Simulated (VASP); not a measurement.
VASP 6.6.1 run: HCl

INCAR

```
LASPH = .TRUE.
LREAL = .FALSE.
ISMEAR = 1
PREC = Accurate
SIGMA = 0.1
LCHARG = .FALSE.
NELM = 120
GGA = PE
ENCUT = 520
LWAVE = .FALSE.
IBRION = -1
ISIF = 2
NBANDS = 11
NSW = 0
EDIFF = 1E-7
```

KPOINTS

```
KPOINTS created by Atomic Simulation Environment
0
Gamma
10 10 10
0 0 0
```

POSCAR

```
H  Cl
 1.0000000000000000
     0.0000000000000000    3.4081898358118434    3.4083410983288918
     1.5304107752968577    0.0000000000000000    3.4083410983288918
     1.5304107752968577    3.4081898358118434    0.0000000000000000
 H   Cl
   1   1
Cartesian
 -0.0000000000000000  0.0000000000000000  0.0000000000000000
  1.5304107752968577  3.4081898358118434  3.4083410983288918
```

The recommended PBE PAW datasets give the neutral cell 8 valence electrons.

Command

```
mpirun -np 1 vasp_std
```

OSZICAR

```
N       E                     dE             d eps       ncg     rms          rms(c)
DAV:   1     0.298527634066E+02    0.29853E+02   -0.32463E+03  3786   0.572E+02
DAV:   2    -0.385668233622E+01   -0.33709E+02   -0.32552E+02  4633   0.114E+02
DAV:   3    -0.559237592058E+01   -0.17357E+01   -0.17342E+01  4722   0.274E+01
DAV:   4    -0.560442596265E+01   -0.12050E-01   -0.12049E-01  4686   0.265E+00
DAV:   5    -0.560456314829E+01   -0.13719E-03   -0.13718E-03  4850   0.264E-01    0.477E+00
DAV:   6    -0.555751460693E+01    0.47049E-01   -0.11937E-01  4384   0.156E+00    0.313E+00
DAV:   7    -0.555976003172E+01   -0.22454E-02   -0.63095E-02  4535   0.128E+00    0.923E-01
DAV:   8    -0.556071260659E+01   -0.95257E-03   -0.59545E-03  4459   0.421E-01    0.842E-02
DAV:   9    -0.556075855323E+01   -0.45947E-04   -0.11248E-04  4698   0.747E-02    0.305E-02
DAV:  10    -0.556079271857E+01   -0.34165E-04   -0.32700E-05  4344   0.407E-02    0.901E-03
DAV:  11    -0.556079256127E+01    0.15731E-06   -0.72525E-07  5534   0.594E-03    0.545E-03
DAV:  12    -0.556079276089E+01   -0.19962E-06   -0.21402E-07  4290   0.290E-03    0.717E-04
DAV:  13    -0.556079270824E+01    0.52644E-07   -0.81712E-09  2460   0.599E-04
   1 F= -.55607927E+01 E0= -.55614249E+01  d E =0.189669E-02
```

Standard output (part)

```
POSCAR found type information on POSCAR H Cl
 POSCAR found :  2 types and       2 ions
 LDA part: xc-table for (Slater+PW92), standard interpolation
 POSCAR, INCAR and KPOINTS ok, starting setup
 WAVECAR not read
 entering main loop
```

From OUTCAR

```
k-points           NKPTS =    171   k-points in BZ     NKDIM =    171   number of bands    NBANDS=     11

   NELECT =       8.0000    total number of electrons

   dimension x,y,z NGX =    36 NGY =   28 NGZ =   28
   dimension x,y,z NGXF=    72 NGYF=   56 NGZF=   56

  energy-cutoff  :      520.00
  volume of cell :       35.56
      direct lattice vectors                 reciprocal lattice vectors
     0.000000000  3.408189836  3.408341098    -0.326709670  0.146705443  0.146698932
     1.530410775  0.000000000  3.408341098     0.326709670 -0.146705443  0.146698932
     1.530410775  3.408189836  0.000000000     0.326709670  0.146705443 -0.146698932

 k-points in reciprocal lattice and weights: KPOINTS created by Atomic Simulation Env
   0.00000000  0.00000000  0.00000000       0.001
   0.10000000  0.00000000 -0.00000000       0.008
   0.20000000  0.00000000 -0.00000000       0.008
   0.30000000  0.00000000 -0.00000000       0.008
   0.40000000  0.00000000  0.00000000       0.008
   0.50000000  0.00000000  0.00000000       0.004
   0.10000000  0.10000000  0.00000000       0.002
   0.20000000  0.10000000  0.00000000       0.008
   ...

 E-fermi :  -1.9115

 k-point     1 :       0.0000    0.0000    0.0000
  band No.  band energies     occupation
      1     -16.6382      2.00000
      2      -2.3615      2.00000
      3      -2.2149      2.00015
      4      -2.2147      2.00016
      5       1.1300      0.00000
      6       5.2320      0.00000
      7       9.1503      0.00000
      8      14.5190      0.00000
      9      14.5193      0.00000
     10      15.5456      0.00000
     11      16.1212      0.00000

 k-point     2 :       0.1000    0.0000   -0.0000
  band No.  band energies     occupation
      1     -16.5105      2.00000
      2      -3.6781      2.00000
      3      -2.2402      2.00003
      4      -2.2173      2.00013
      5       2.6661      0.00000
      6       5.5485      0.00000
      7       9.3548      0.00000
      8      12.8669      0.00000
      9      12.9620      0.00000
     10      15.1839      0.00000
     11      17.8551      0.00000

 k-point     3 :       0.2000    0.0000   -0.0000
  band No.  band energies     occupation
      1     -16.1428      2.00000
      2      -5.7040      2.00000
      3      -2.2863      2.00000
      4      -2.2181      2.00013
      5       5.2759      0.00000
      6       6.4313      0.00000
      7       9.5585      0.00000
      8      11.0868      0.00000
      9      11.7120      0.00000
     10      14.4861      0.00000
     11      17.6580      0.00000

 k-point     4 :       0.3000    0.0000   -0.0000
  band No.  band energies     occupation
      1     -15.5936      2.00000
      2      -7.5337      2.00000
      3      -2.3061      2.00000
      4      -2.2068      2.00024
      5       6.7794      0.00000
      6       8.5755      0.00000
      7       8.7798      0.00000
      8      10.3284      0.00000
      9      12.3848      0.00000
     10      13.7630      0.00000
     11      16.3544      0.00000

 k-point     5 :       0.4000    0.0000    0.0000
  band No.  band energies     occupation
      1     -15.0173      2.00000
      2      -8.8968      2.00000
      3      -2.2938      2.00000
      4      -2.1876      2.00067
      5       6.7365      0.00000
      6       7.9743      0.00000
      7      11.0562      0.00000
      8      11.4663      0.00000
      9      13.2485      0.00000
     10      14.0208      0.00000
     11      15.5572      0.00000

 ...

  Total        0.3112536      0.3248509      0.3247457      0.0000000      0.0000000      0.0000000
  in kB       14.0255560     14.6382735     14.6335340      0.0000000      0.0000000      0.0000000
  external PRESSURE =      14.4324545 kB  Pullay stress =       0.0000000 kB

 POSITION                                       TOTAL-FORCE (eV/Angst)
 -----------------------------------------------------------------------------------
      0.00000      0.00000      0.00000         0.000000      0.000000      0.000000
      1.53041      3.40819      3.40834        -0.000000      0.000000      0.000000
 -----------------------------------------------------------------------------------
    total drift:                                0.000000      0.000000      0.000000

  FREE ENERGIE OF THE ION-ELECTRON SYSTEM (eV)
  ---------------------------------------------------
  free  energy   TOTEN  =        -5.5607927082 eV

  energy  without entropy=       -5.5626893977  energy(sigma->0) =       -5.56142494
```

It converged. Results: gap between bands v and c on the k mesh 2.58 eV; least direct gap on the k mesh 2.93 eV; pressure 1.4 GPa. Band v is the last that the valence electrons fill when counted band by band, and c is the next.

On sound settings PBE gives a gap of 2.58 eV on its mesh and a pressure of 1.5 GPa for the intended cell.

The run took about 60 s on one core of a shared host (Intel Xeon Platinum 8488C) and held 0.21 GiB at most.
